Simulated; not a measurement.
# TiNi (P4/nmm): settings compared

The runs below take TiNi through projected density of states, with LDA, PBEsol, r2SCAN, HSE06, PBE0, r2SCAN0.

All numbers are computed with an electronic-structure code; they aren't measurements. Logs are shortened: lines on timing, memory, paths and dates and some standing lists are left out, and cuts for length are marked.

## Step 1: The crystal as given

The structure is tetragonal, space group P4/nmm (No. 129). The conventional cell has a = 3.822 Å, b = 3.822 Å, c = 3.636 Å, α = 90.00°, β = 90.00°, γ = 90.00°. Around Ni (site symmetry -4m2) lie 8 Ti at 2.59 to 2.69 Å and 4 Ni at 2.70 Å. Around Ti (site symmetry 4mm) lie 8 Ni at 2.59 to 2.69 Å and 4 Ti at 2.71 Å.

The cell comes from a database or a generator and needn't be the stable form of this composition.

## Step 2: Projected density of states, LDA, collinear spin, ferromagnetic start

The input, input.yaml:

```yaml
crystal:
  lattice:
    - [3.821946, 0.0, 0.0]
    - [0.0, 3.821946, 0.0]
    - [0.0, 0.0, 3.63625]
  atoms:
    - { symbol: Ni, position: [0.0, 0.0, 0.0], spin: 1.0 }
    - { symbol: Ni, position: [0.5, 0.5, 0.0], spin: 1.0 }
    - { symbol: Ti, position: [0.5, 0.0, 0.519199], spin: 1.0 }
    - { symbol: Ti, position: [0.0, 0.5, 0.480801], spin: 1.0 }
hamiltonian:
  xc: lda
  pseudopotentials: { kind: paw }
magnetization:
  spin_polarized: true
kpoints:
  mp_grid: { grid: [4, 4, 4] }
scf:
  occupations: { method: fermi_dirac, width: 0.05 }
  n_extra_bands: 10
output:
  forces: true
  stress: true
  eigenvalues: true
  dos: { projected: true, de: 0.05, nscf_kmesh: { grid: [6, 6, 6] } }
  write_density: true
  write_potential: true
  elf: true
  volumetric_format: npy
```

Potentials or basis: built-in PAW.

The run is started by

```console
dft run input.yaml --threads 2 --pin off --max-ram 5632MiB --backend cpu --events-out ev --progress --plain --runs-dir out
```

Standard output:

```text
Warning: RAYON_NUM_THREADS=2 ignored (pool sized by the plan → 2); use --threads N
scf.n_extra_bands = 10 over 30 filled bands (N_el = 60.0): the run solves 40 bands
Engine: dft, x86_64-unknown-linux-gnu
Pseudopotentials: kind: paw
Pseudopotential: Ni, paw, valence charge 18, recommended cutoff 420 eV (normal), Ni.paw
Pseudopotential: Ti, paw, valence charge 12, recommended cutoff 420 eV (normal), Ti.paw
Functional definition: SPW92
  exchange = slater_x
  correlation = pw_c
Crystal: 4 atoms, lattice volume = 53.116 Å³
Basis set: ecut = 420 eV, 1029 PW (Γ)
Bands: 40, of which v1, the nominal top of the filled ones, is band 30 counted from 1 (29 counted from 0)
Symmetry: 16 space group operations
Space group: P4/nmm (ITA 129), of the structure as read, at distance tolerance 3.8e-5 Å
Magnetic group: BNS 129.411 (UNI 1071), of the structure as read, at distance tolerance 3.8e-5 Å
k-points: 18 of 64
Non-local potential: Ni, projectors of the file, l = 0: 3, l = 1: 2, l = 2: 3, l = 3: 1
Non-local potential: Ti, projectors of the file, l = 0: 3, l = 1: 2, l = 2: 3, l = 3: 1
PAW form: soft (Blöchl's): semilocal exchange-correlation on the pseudo side does not see the compensation charge
PAW frozen core: Ni, regenerated for the run's functional, and the local potential with it (the file was generated under x = pbe(κ = 0.804, μ = 0.2195149727645171), c = pbe(β = 0.06672455060314922))
PAW frozen core: Ti, regenerated for the run's functional, and the local potential with it (the file was generated under x = pbe(κ = 0.804, μ = 0.2195149727645171), c = pbe(β = 0.06672455060314922))
PAW one-centre angular grid: Ni, 590 points (default); XC on 64 Gauss nodes
PAW one-centre angular grid: Ti, 590 points (default); XC on 64 Gauss nodes
Initial density: superposition of atomic densities (chi_scale 0.1, normalization cell)
Starting moments: Σ|m| = 4 μB on 4 of 4 sites
Initial wavefunctions: pseudopotential atomic-orbital guess
Functional: x = slater, c = lda
SCF iter   1: F=—  HF=-16448.701564 eV  |F-HF|=—  |Δ(HF+E_count)|=         —  Δρ=1.23e-1 (↑1.23e-1 ↓5.07e-2)  dr2=3.31e0  dr2_m=3.25e0  M=0.643 μB ∫|m|=0.684 μB  β_m=0.30  ethr=3.10e-3  ⟨swp⟩=4.0  Hψ=4386  notcnv=0
Mixer restart at iter 1: flushing history
preconditioner: auto → Kerker (q_TF=auto, 2.784 Å⁻¹)  [metal: Δε(μ)=0.043 eV  Ē_g=5.275 eV  σ=0.050 eV  W_gap=0.20  n_scr=18 (ndim 8)  ℏωp=27.0 eV  f_vac=0.000  D(μ)=4.88/eV (n_scr^D=72)]
spin=Collinear: Kerker preconditioning applied to the charge; magnetization (m = ρ↑ − ρ↓) channel mixes plain (no charge-response kernel on spin).
SCF iter   2: F=—  HF=-16447.191352 eV  |F-HF|=—  |Δ(HF+E_count)|=    1.51e0  Δρ=6.77e-2 (↑6.39e-2 ↓6.77e-2)  dr2=1.69e0  dr2_m=1.79e0  M=0.576 μB ∫|m|=0.601 μB  β_m=0.50  ethr=3.10e-3  ⟨swp⟩=2.1  Hψ=2418  notcnv=0  defer=70
SCF iter   3: F=—  HF=-16448.009782 eV  |F-HF|=—  |Δ(HF+E_count)|=   8.18e-1  Δρ=3.79e-2 (↑3.79e-2 ↓3.51e-2)  dr2=2.84e-1  dr2_m=6.06e-1  M=0.445 μB ∫|m|=0.467 μB  β_m=0.75  ethr=2.81e-3  ⟨swp⟩=2.3  Hψ=2227  notcnv=0  defer=70
SCF iter   4: F=—  HF=-16448.696682 eV  |F-HF|=—  |Δ(HF+E_count)|=   6.87e-1  Δρ=1.90e-2 (↑1.09e-2 ↓1.90e-2)  dr2=3.58e-1  dr2_m=1.23e-2  M=0.200 μB ∫|m|=0.204 μB  β_m=0.81  ethr=4.73e-4  ⟨swp⟩=2.5  Hψ=2481  notcnv=0  defer=75
SCF iter   5: F=—  HF=-16448.667895 eV  |F-HF|=—  |Δ(HF+E_count)|=   2.88e-2  Δρ=4.73e-3 (↑4.73e-3 ↓4.56e-3)  dr2=2.84e-2  dr2_m=1.28e-3  M=0.099 μB ∫|m|=0.101 μB  β_m=0.90  ethr=4.73e-4  ⟨swp⟩=2.0  Hψ=2173  notcnv=0  defer=75
SCF iter   6: F=—  HF=-16448.678894 eV  |F-HF|=—  |Δ(HF+E_count)|=   1.10e-2  Δρ=5.46e-3 (↑5.46e-3 ↓4.85e-3)  dr2=3.82e-2  dr2_m=1.86e-4  M=0.081 μB ∫|m|=0.081 μB  β_m=0.91  ethr=4.74e-5  ⟨swp⟩=2.0  Hψ=1995  notcnv=0  defer=75
SCF iter   7: F=—  HF=-16448.674280 eV  |F-HF|=—  |Δ(HF+E_count)|=   4.61e-3  Δρ=7.71e-4 (↑4.69e-4 ↓7.71e-4)  dr2=1.74e-4  dr2_m=1.56e-4  M=0.058 μB ∫|m|=0.058 μB  β_m=0.96  ethr=4.74e-5  ⟨swp⟩=2.0  Hψ=2163  notcnv=0  defer=75
SCF iter   8: F=—  HF=-16448.674285 eV  |F-HF|=—  |Δ(HF+E_count)|=   4.95e-6  Δρ=4.76e-4 (↑4.76e-4 ↓1.97e-4)  dr2=1.07e-4  dr2_m=3.76e-5  M=0.026 μB ∫|m|=0.026 μB  β_m=0.98  ethr=2.90e-7  ⟨swp⟩=2.0  Hψ=2106  notcnv=0  defer=75
SCF iter   9: F=—  HF=-16448.674317 eV  |F-HF|=—  |Δ(HF+E_count)|=   3.27e-5  Δρ=2.41e-4 (↑2.01e-4 ↓2.41e-4)  dr2=1.17e-5  dr2_m=1.98e-5  M=0.019 μB ∫|m|=0.019 μB  β_m=0.99  ethr=1.79e-7  ⟨swp⟩=2.0  Hψ=2221  notcnv=0  defer=75
SCF iter  10: F=—  HF=-16448.674315 eV  |F-HF|=—  |Δ(HF+E_count)|=   1.98e-6  Δρ=8.03e-5 (↑2.80e-5 ↓8.03e-5)  dr2=3.31e-6  dr2_m=1.01e-6  M=0.004 μB ∫|m|=0.004 μB  β_m=0.99  ethr=1.95e-8  ⟨swp⟩=2.0  Hψ=2170  notcnv=0  defer=75
SCF iter  11: F=—  HF=-16448.674316 eV  |F-HF|=—  |Δ(HF+E_count)|=   1.04e-6  Δρ=1.84e-5 (↑1.84e-5 ↓1.08e-5)  dr2=2.76e-7  dr2_m=2.40e-8  M=-0.001 μB ∫|m|=0.001 μB  β_m=1.00  ethr=5.51e-9  ⟨swp⟩=2.0  Hψ=2170  notcnv=0  defer=75
SCF iter  12: F=—  HF=-16448.674316 eV  |F-HF|=—  |Δ(HF+E_count)|=   6.91e-8  Δρ=3.82e-6 (↑3.82e-6 ↓3.04e-6)  dr2=1.50e-8  dr2_m=1.04e-9  M=0.000 μB ∫|m|=0.000 μB  β_m=0.95  ethr=4.60e-10  ⟨swp⟩=2.1  Hψ=2322  notcnv=0  defer=75
SCF iter  13: F=—  HF=-16448.674316 eV  |F-HF|=—  |Δ(HF+E_count)|=   1.45e-9  Δρ=2.73e-6 (↑2.59e-6 ↓2.73e-6)  dr2=1.46e-8  dr2_m=5.26e-10  M=0.000 μB ∫|m|=0.000 μB  β_m=0.97  ethr=2.50e-11  ⟨swp⟩=2.0  Hψ=2285  notcnv=0  defer=75
SCF iter  14: F=—  HF=-16448.674316 eV  |F-HF|=—  |Δ(HF+E_count)|=  4.73e-10  Δρ=1.06e-6 (↑5.29e-7 ↓1.06e-6)  dr2=8.96e-10  dr2_m=4.21e-11  M=0.000 μB ∫|m|=0.000 μB  β_m=0.99  ethr=2.43e-11  ⟨swp⟩=2.1  Hψ=1920  notcnv=0  defer=75
SCF iter  15: F=-16448.674316 eV  HF=-16448.674316 eV  |F-HF|=4.59e-9  |Δ(HF+E_count)|=  1.67e-10  Δρ=1.62e-6 (↑1.62e-6 ↓1.60e-6)  dr2=4.72e-9  dr2_m=4.85e-13  M=-0.000 μB ∫|m|=0.000 μB  ethr=1.49e-12  ⟨swp⟩=9.9  Hψ=7591  notcnv=0
SCF 1 converged in 15 iterations: F = -16448.674316 eV  dr2 = 4.72e-9
WARN: the starting moments were not kept: the SCF closed with an absolute magnetisation of 1.0e-5 μB, where they sum to 4 μB in size (4 sites). That is at most 0.1 of that sum. Measured as dr2_m measures the in/out step, that magnetisation stands 2.2e-11 eV from none, at or under the dr2_threshold of 1.0e-7 eV: it is no larger than a step whose dr2_m would equal this threshold. The system may hold no moment; this SCF shows only that its start led to no more than that. To try another start: raise the starting moments (crystal.atoms[].spin, magnetization.per_species, magnetization.initial_magnetization, or on a non-collinear deck that types none of these the spinor_matrix: blocks that start its atoms; where the total moment is fixed, keep their sum and leave initial_magnetization as it is; typed ones take the place of any that the run laid by itself, positive ones on a crystal's lanthanoids without a Hubbard term where scf.initial_density.shell_occupations: [] is typed) or, if the notice of its spin-set hold's release reads "site moments contracting" or "site moments show no strong build", lengthen the hold (scf.mixing.spin_hold: { on: { confirm: 4 } }). Each may lead to a state that holds a moment. A second SCF, from the converged charge density, with the starting moments and any scf.initial_density.shell_occupations laid on it anew, would have followed, and was not run: the deck does not ask for one (magnetization.retry_lost_moments is false, the default). To let it run, set magnetization.retry_lost_moments: true and run the deck again, where that key's refused combinations let it; where memory then withholds it, that run's warning says so.
NSCF: frozen V_eff on 40 k-points
SCF converged after 15 iterations
Magnetization: -0.0000 μB (30.0000 up, 30.0000 down)
Absolute magnetization: 0.0000 μB (∫|ρ↑−ρ↓|, with the PAW one-centre terms)
Spin contamination: 0.0000 ħ² per cell (⟨S²⟩ above its minimum at these occupations)
Per-site moments (μB) at R_I (Å): [(-6.729182523251398e-7, 1.068400074672965), (-6.729182522796459e-7, 1.068400074672965), (-3.6567631897453484e-6, 1.068400074672965), (-3.656763190370457e-6, 1.068400074672965)]
Free energy (F): -16448.674316 eV
Harris-Foulkes:  -16448.674316 eV  (|F-HF|=4.59e-9)
Internal energy: -16448.620147 eV  (E = F + TS)
E sigma→0 (E₀):  -16448.647232 eV
Entropy (-TS):   -0.054169 eV (-13.542 meV/atom)
Fermi energy:    15.864507 eV
--- Per-component energies (eV) ---
  E_band       = -895.818746
  E_kinetic    = 1115.008394
  E_local      = -9175.418313  (includes V_loc(G=0)·N_el)
  E_nonlocal   = 1296.115306
  E_hartree    = 3861.977851
  E_xc         = -364.495984
  E_vxc        = -464.896890  (∫ρ·V_xc dr)
  E_paw        = -5121.775922  (= ΣΔE_a)
  E_vpaw       = -1390.590365  (= ΣTr[D̂ρ^β])
  E_aug_tail   = 0.001060  (compensation charges beyond the density's cutoff)
  E_ewald      = -8061.552681
  E_core_change = 1.520142  (= ΣΔE_core)
  E_smearing   = -0.054169  (= −TS)
  E_closure    = -0.000000  (closes the sum)
  Σ components = -16448.674316   (vs F -16448.674316, Δ=0.00e0)
--- Forces (eV/Å), atoms counted from 1 ---
  atom   1  Ni     0.00000000     0.00000000     0.00000000
  atom   2  Ni     0.00000000     0.00000000    -0.00000000
  atom   3  Ti     0.00000000     0.00000000     0.06482174
  atom   4  Ti     0.00000000     0.00000000    -0.06482174
  max |Σ_I F_I| component: 4.16e-17 eV/Å
--- Stress (GPa, compression-positive) ---
       -8.986157       0.000000       0.000000
        0.000000      -8.986157       0.000000
        0.000000       0.000000     -13.111513
  P = ⅓ Tr σ = -10.3613 GPa (-103.613 kbar)
--- Band table (eV; the first three rows and the last of 36) ---
  k-point 0 ↑: bands = ["-86.5953", "-86.5879", "-47.4299", "-47.4229", "-47.4229", "-47.4211", "-47.3800", "-47.3800", "-40.2628", "-40.0705", "-17.0458", "-17.0458", "-16.8242", "-16.6664", "-16.4469", "-16.4469", "8.3608", "11.7739", "12.0514", "12.1689", "12.5332", "12.6467", "12.6467", "14.1424", "14.1424", "14.8171", "15.2597", "15.5726", "16.0992", "16.5788", "18.1088", "18.1088", "18.2489", "18.3628", "18.3628", "18.9254", "18.9254", "19.3997", "19.7180", "20.4066"]
  k-point 1 ↑: bands = ["-86.5953", "-86.5879", "-47.4311", "-47.4228", "-47.4228", "-47.4216", "-47.3799", "-47.3799", "-40.2600", "-40.0694", "-17.0457", "-17.0457", "-16.8532", "-16.6858", "-16.4468", "-16.4468", "9.1610", "12.1782", "12.3417", "12.5259", "12.7624", "12.9157", "12.9157", "14.2551", "14.2551", "14.8412", "15.2558", "15.2605", "15.5593", "15.5781", "15.8321", "15.8321", "18.0409", "18.4247", "18.4247", "18.6901", "19.3493", "20.4132", "21.3071", "21.3071"]
  k-point 2 ↑: bands = ["-86.5953", "-86.5879", "-47.4323", "-47.4227", "-47.4227", "-47.4221", "-47.3799", "-47.3799", "-40.2571", "-40.0682", "-17.0455", "-17.0455", "-16.8820", "-16.7051", "-16.4466", "-16.4466", "10.7316", "11.6674", "12.9104", "13.0658", "13.3878", "13.4400", "13.4400", "14.2465", "14.3680", "14.3680", "14.5011", "14.5888", "14.5888", "14.8662", "14.8734", "15.2614", "17.5623", "17.9705", "17.9705", "18.6390", "19.2977", "20.4194", "23.2269", "24.5999"]
  k-point 17 ↓: bands = ["-86.5916", "-86.5916", "-47.4275", "-47.4275", "-47.4266", "-47.4266", "-47.3761", "-47.3761", "-40.1621", "-40.1621", "-17.1434", "-17.1434", "-16.7825", "-16.7825", "-16.3820", "-16.3820", "11.5873", "11.5873", "12.3119", "12.3119", "14.0099", "14.0099", "14.0166", "14.0166", "14.1096", "14.1096", "15.7637", "15.7637", "15.9081", "15.9081", "16.1764", "16.1764", "16.6969", "16.6969", "18.2758", "18.2758", "18.9801", "18.9801", "19.0402", "19.0402"]
```

It took 8.1 s on 2 threads of Intel Xeon Platinum 8259CL at 2.50GHz (Skylake/Cascade Lake), shared host; peak memory 0.66 GiB.

What came out:

```
Free energy                          : -16448.6743 eV
Pressure                             : -10.4 GPa
Largest force                        : 0.065 eV/Å
Band gap on the k mesh               : none (metal or under the smearing width)
Net moment                           : 0.00 μB per cell
Absolute moment                      : 0.00 μB per cell
Density of states at the Fermi level : 5.37 states/eV per cell
```

Forces in eV/Å, atoms in the order of the input:
```
Ni   0.000  0.000  0.000
Ni   0.000  0.000  0.000
Ti   0.000  0.000  0.065
Ti   0.000  0.000 -0.065
```

States per cell in windows of 1 eV (zero at the Fermi level; states under -8 eV left out):
| from (eV) | up | down | Ni 3d up | Ni 3d down | Ti 3d up | Ti 3d down | Ti 4s up | Ti 4s down |
| --- | --- | --- | --- | --- | --- | --- | --- | --- |
| -8.0 | 0.04 | 0.04 | 0.00 | 0.00 | 0.00 | 0.00 | 0.02 | 0.02 |
| -7.0 | 0.18 | 0.18 | 0.00 | 0.00 | 0.00 | 0.00 | 0.08 | 0.08 |
| -6.0 | 0.35 | 0.35 | 0.02 | 0.02 | 0.02 | 0.02 | 0.12 | 0.12 |
| -5.0 | 0.78 | 0.78 | 0.15 | 0.15 | 0.18 | 0.18 | 0.14 | 0.14 |
| -4.0 | 2.85 | 2.85 | 1.74 | 1.74 | 0.66 | 0.66 | 0.24 | 0.24 |
| -3.0 | 4.37 | 4.37 | 3.60 | 3.60 | 0.55 | 0.55 | 0.05 | 0.05 |
| -2.0 | 3.55 | 3.55 | 2.75 | 2.75 | 0.51 | 0.51 | 0.11 | 0.11 |
| -1.0 | 2.08 | 2.08 | 0.62 | 0.62 | 1.22 | 1.22 | 0.09 | 0.09 |
| 0.0 | 2.35 | 2.35 | 0.52 | 0.52 | 1.54 | 1.54 | 0.05 | 0.05 |
| 1.0 | 1.55 | 1.55 | 0.18 | 0.18 | 1.24 | 1.24 | 0.04 | 0.04 |
| 2.0 | 3.23 | 3.23 | 0.23 | 0.23 | 2.71 | 2.71 | 0.09 | 0.09 |
| 3.0 | 0.81 | 0.81 | 0.05 | 0.05 | 0.53 | 0.53 | 0.06 | 0.06 |
| 4.0 | 0.61 | 0.61 | 0.02 | 0.02 | 0.23 | 0.23 | 0.07 | 0.07 |
| 5.0 | 0.82 | 0.82 | 0.02 | 0.02 | 0.23 | 0.23 | 0.12 | 0.12 |
| 6.0 | 0.39 | 0.39 | 0.01 | 0.01 | 0.06 | 0.06 | 0.04 | 0.04 |
| 7.0 | 0.05 | 0.05 | 0.00 | 0.00 | 0.00 | 0.00 | 0.00 | 0.00 |

Caveat: the k mesh is coarse (spacing up to 0.43 Å⁻¹), so the values aren't converged; the PAW data sets come from PBE, with cores solved anew for the run's functional, which leaves a small shift of forces and pressure; the density of states is complete only up to the lowest level of the last band computed; the starting moments weren't kept.

## Step 3: Projected density of states, PBEsol, collinear spin, ferromagnetic start

input.yaml: that of step 2 with these lines changed.

```diff
@@ -11,3 +11,3 @@
 hamiltonian:
-  xc: lda
+  xc: pbesol
   pseudopotentials: { kind: paw }
```

Potentials or basis: built-in PAW.

The run is started by

```console
dft run input.yaml --threads 2 --pin off --max-ram 5632MiB --backend cpu --events-out ev --progress --plain --runs-dir out
```

It took 8 s on 2 threads of Intel Xeon Platinum 8259CL at 2.50GHz (Skylake/Cascade Lake), shared host; peak memory 0.67 GiB.

Results (log left out):

```
Free energy                          : -16559.0556 eV
Pressure                             : -4.6 GPa
Largest force                        : 0.013 eV/Å
Band gap on the k mesh               : none (metal or under the smearing width)
Net moment                           : 0.63 μB per cell
Absolute moment                      : 0.63 μB per cell
Site moments                         : Ni +0.04; Ti +0.21 μB
Density of states at the Fermi level : 5.16 states/eV per cell
```

Forces on the atoms (eV/Å):
```
Ni   0.000  0.000  0.000
Ni   0.000  0.000  0.000
Ti   0.000  0.000 -0.013
Ti   0.000  0.000  0.013
```

Stress tensor (GPa, compression positive):
```
-3.25  0.00  0.00
 0.00 -3.25  0.00
 0.00  0.00 -7.18
```

Levels at points of the mesh, in eV from the Fermi level:
Spin up:
```csv
k point,band 27,band 28,band 29,band 30,band 31,band 32,band 33,band 34
"(0.00, 0.00, 0.00)",-0.63,-0.45,0.21,0.66,2.19,2.19,2.33,2.39
"(0.00, 0.00, -0.50)",-1.37,-1.34,-1.34,-1.20,-1.00,-0.63,1.65,2.06
"(0.00, -0.50, 0.00)",-1.59,-1.59,0.63,0.63,0.79,0.79,1.26,1.26
"(0.00, -0.50, -0.50)",-1.60,-1.60,-1.38,-1.38,0.78,0.78,1.31,1.31
"(-0.50, -0.50, 0.00)",-1.36,-1.36,-0.81,-0.81,-0.42,-0.42,0.58,0.58
"(-0.50, -0.50, -0.50)",-0.13,-0.13,-0.07,-0.07,0.20,0.20,0.68,0.68
```
Spin down:
```tsv
k point	band 27	band 28	band 29	band 30	band 31	band 32	band 33	band 34
(0.00, 0.00, 0.00)	-0.55	-0.09	0.28	0.81	2.32	2.32	2.46	2.48
(0.00, 0.00, -0.50)	-1.34	-1.23	-1.23	-0.98	-0.77	-0.55	1.82	2.20
(0.00, -0.50, 0.00)	-1.56	-1.56	0.75	0.75	1.14	1.14	1.38	1.38
(0.00, -0.50, -0.50)	-1.56	-1.56	-1.28	-1.28	0.98	0.98	1.63	1.63
(-0.50, -0.50, 0.00)	-1.32	-1.32	-0.68	-0.68	-0.13	-0.13	0.66	0.66
(-0.50, -0.50, -0.50)	-0.04	-0.04	0.03	0.03	0.44	0.44	0.79	0.79
```

States per cell in windows of 0.5 eV (zero at the Fermi level; states under -8 eV left out):
```
from (eV)    up  down  Ni 3d up  Ni 3d down  Ti 3d up  Ti 3d down  Ti 4s up  Ti 4s down
     -8.0  0.00  0.00      0.00        0.00      0.00        0.00      0.00        0.00
     -7.5  0.04  0.03      0.00        0.00      0.00        0.00      0.02        0.02
     -7.0  0.07  0.07      0.00        0.00      0.00        0.00      0.04        0.03
     -6.5  0.10  0.10      0.00        0.00      0.00        0.00      0.05        0.05
     -6.0  0.14  0.14      0.00        0.00      0.01        0.01      0.06        0.06
     -5.5  0.20  0.19      0.01        0.01      0.02        0.01      0.06        0.06
     -5.0  0.27  0.26      0.03        0.03      0.04        0.04      0.07        0.07
     -4.5  0.48  0.43      0.11        0.09      0.13        0.11      0.08        0.07
     -4.0  0.84  0.76      0.32        0.27      0.25        0.23      0.11        0.10
     -3.5  1.78  1.55      1.18        1.02      0.40        0.33      0.13        0.13
     -3.0  2.05  2.18      1.61        1.70      0.34        0.36      0.03        0.05
     -2.5  2.18  2.14      1.82        1.79      0.24        0.23      0.02        0.02
     -2.0  2.55  2.67      2.18        2.30      0.26        0.25      0.03        0.02
     -1.5  1.35  1.38      0.88        0.98      0.28        0.23      0.08        0.07
     -1.0  0.90  0.74      0.31        0.29      0.46        0.32      0.06        0.06
     -0.5  1.21  1.05      0.35        0.30      0.75        0.63      0.03        0.04
      0.0  1.32  1.32      0.31        0.31      0.88        0.90      0.03        0.03
      0.5  1.00  1.20      0.24        0.26      0.61        0.77      0.01        0.02
      1.0  0.89  0.88      0.14        0.16      0.68        0.64      0.01        0.01
      1.5  0.61  0.65      0.05        0.06      0.51        0.54      0.02        0.02
      2.0  1.65  1.35      0.12        0.09      1.41        1.15      0.03        0.03
      2.5  1.60  1.80      0.12        0.13      1.33        1.52      0.05        0.05
      3.0  0.63  0.82      0.04        0.05      0.45        0.64      0.05        0.05
      3.5  0.25  0.33      0.01        0.02      0.14        0.20      0.02        0.03
      4.0  0.27  0.25      0.01        0.01      0.11        0.12      0.03        0.02
      4.5  0.34  0.32      0.01        0.01      0.12        0.12      0.05        0.04
      5.0  0.45  0.39      0.01        0.01      0.15        0.14      0.08        0.06
      5.5  0.36  0.44      0.01        0.01      0.09        0.13      0.05        0.06
      6.0  0.25  0.29      0.01        0.01      0.04        0.06      0.03        0.03
      6.5  0.15  0.18      0.00        0.00      0.02        0.03      0.01        0.02
      7.0  0.05  0.07      0.00        0.00      0.00        0.01      0.00        0.01
      7.5  0.00  0.01      0.00        0.00      0.00        0.00      0.00        0.00
```

Caveat: the k mesh is coarse (spacing up to 0.43 Å⁻¹), so the values aren't converged; the PAW data sets come from PBE, with cores solved anew for the run's functional, which leaves a small shift of forces and pressure; the density of states is complete only up to the lowest level of the last band computed.

[end of part 1 of 3]
